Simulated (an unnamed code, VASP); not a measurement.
# InAs in VASP and in the unnamed code

INCAR

```
PREC = Accurate
ENCUT = 600
EDIFF = 1E-7
ISMEAR = -1
SIGMA = 0.05
LREAL = False
LASPH = True
NELM = 60
ALGO = Normal
ISIF = 3
LWAVE = False
LCHARG = False
GGA = PE
IBRION = 2
NSW = 60
EDIFFG = -0.005
```

Contents of KPOINTS:

```
regular mesh
0
Gamma
  7 7 4
```

The input POSCAR:

```
InAs
1.0
    4.3113997005      0.0000000000      0.0000000000
   -2.1556998503      3.7337816665      0.0000000000
    0.0000000000      0.0000000000      7.0887855800
In As
2 2
Direct
    0.3333333333      0.6666666667      0.0005881400
    0.6666666667      0.3333333333      0.5005881400
    0.3333333333      0.6666666667      0.3749118600
    0.6666666667      0.3333333333      0.8749118600
```

Contents of input.yaml:

```yaml
crystal:
  lattice:
    - [4.3113997005, 0.0, 0.0]
    - [-2.1556998503, 3.7337816665, 0.0]
    - [0.0, 0.0, 7.08878558]
  atoms:
    - { symbol: In, position: [0.3333333333, 0.6666666667, 0.00058814] }
    - { symbol: In, position: [0.6666666667, 0.3333333333, 0.50058814] }
    - { symbol: As, position: [0.3333333333, 0.6666666667, 0.37491186] }
    - { symbol: As, position: [0.6666666667, 0.3333333333, 0.87491186] }
hamiltonian:
  xc: pbe
  pseudopotentials: { kind: paw }
kpoints:
  mp_grid: { grid: [7, 7, 4] }
scf:
  occupations: { method: fermi_dirac, width: 0.05 }
output:
  forces: true
  stress: true
  write_density: true
  write_potential: true
  elf: true
  volumetric_format: npy
relax:
  f_tol: 0.01
  max_steps: 40
  cell: { stress_tol: 0.05 }
```

Measurements of this composition are mostly on another form, of space group No. 216.

Alike in both runs: task relaxation of cell and atoms; functional PBE; k mesh 7 × 7 × 4; occupations fermi-dirac, width 0.05 eV; no spin polarisation.

|  | VASP | unnamed code |
| --- | --- | --- |
| version | VASP 6.6.1 | unnamed code |
| potentials or method | VASP PAW PBE potentials, release 64 (In_d, As) | unnamed-code PAW |
| plane-wave cutoff (eV) | 600 | 420 |
| valence electrons in the cell | 36 | 56 |

|  | VASP | unnamed code | unnamed code less VASP |
| --- | --- | --- | --- |
| gap on the k mesh at the Fermi level, each at its own relaxed structure (eV) | none | none | - |
| relaxed volume (Å³/atom) | 29.64 | 29.61 | -0.032 |
| relaxed cell length with the largest relative difference (Å) | 7.177 | 7.173 | -0.0038 |
| energy change over the relaxation (meV/atom) | -7 | -6 | +0.5 |

A gap of «none» marks a metal or a gap that the smearing closes. The two sets of potentials don't hold the same shells in valence.

Caveats: this crystal is a semiconductor, whose small gap the functional closes, so the metal is an error of the method; the plane-wave basis is chosen anew once the cell has moved, so the energies of steps on either side of that aren't comparable (unnamed code).

How long it took:

|  | VASP | unnamed code |
| --- | --- | --- |
| wall time | not given | 34 s |
| run on | 1 core | 2 threads |
| processor | Intel Xeon 6975P-C (Granite Rapids) | Intel Xeon at 2.5 GHz (Skylake/Cascade Lake) |
| launch command | `mpirun -np 1 vasp_std > vasp.out` | `dft run input.yaml --threads 2 --pin off --max-ram 5632MiB --backend cpu --events-out ev --progress --plain --runs-dir out` |

Each time is that of a single run on a shared host, so it is rough. The unnamed code's time covers its whole relaxation, of 5 steps. The unnamed code was a development build. These times show the scale of the cost.
